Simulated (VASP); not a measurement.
MgO2, 3 atoms in the cell. The structure is orthorhombic, space group Cmmm (No. 65). Conventional cell: a = 3.345 Å, b = 6.836 Å, c = 3.162 Å, α = 90.00°, β = 90.00°, γ = 90.00°. Mg (site symmetry mmm) has 8 O at 2.39 Å as nearest neighbours. O (site symmetry m2m) has 1 O at 1.31 Å as nearest neighbours. The cell comes from a database or a generator and needn't be the stable form of this composition. The cell isn't the ideal one: Ba replaced by Mg, lengths x 0.872, strained and moved within the space group.

```yaml
Program: VASP 6.6.1
Task: single point
Functional: PBE
Potentials_or_basis: VASP PAW PBE potentials, release 64 (Mg, O)
Cutoff: 520 eV
k_mesh: 12 × 12 × 12
Occupations: gaussian, width 0.01 eV
Spin: no spin polarisation
Dipole_correction: no
Further_INCAR_settings: ALGO = Fast; EDIFF = 1e-06; NBANDS = 14
```

Potentials or basis: VASP PAW PBE potentials, release 64 (Mg, O).

Launch:

```bash
$ cat potpaw_PBE.64/Mg/POTCAR potpaw_PBE.64/O/POTCAR > POTCAR
$ mpirun -np 1 vasp_std > vasp.out
```

Hardware: 1 thread of Intel(R) Xeon(R) 6975P-C (Granite Rapids), with other jobs on the host.

Question: How long does it take, and how much memory?

Answer: It took 44 s on 1 thread of Intel(R) Xeon(R) 6975P-C (Granite Rapids), on a shared host, peak memory 0.26 GiB. Counts: scf iterations 13, k points 301.
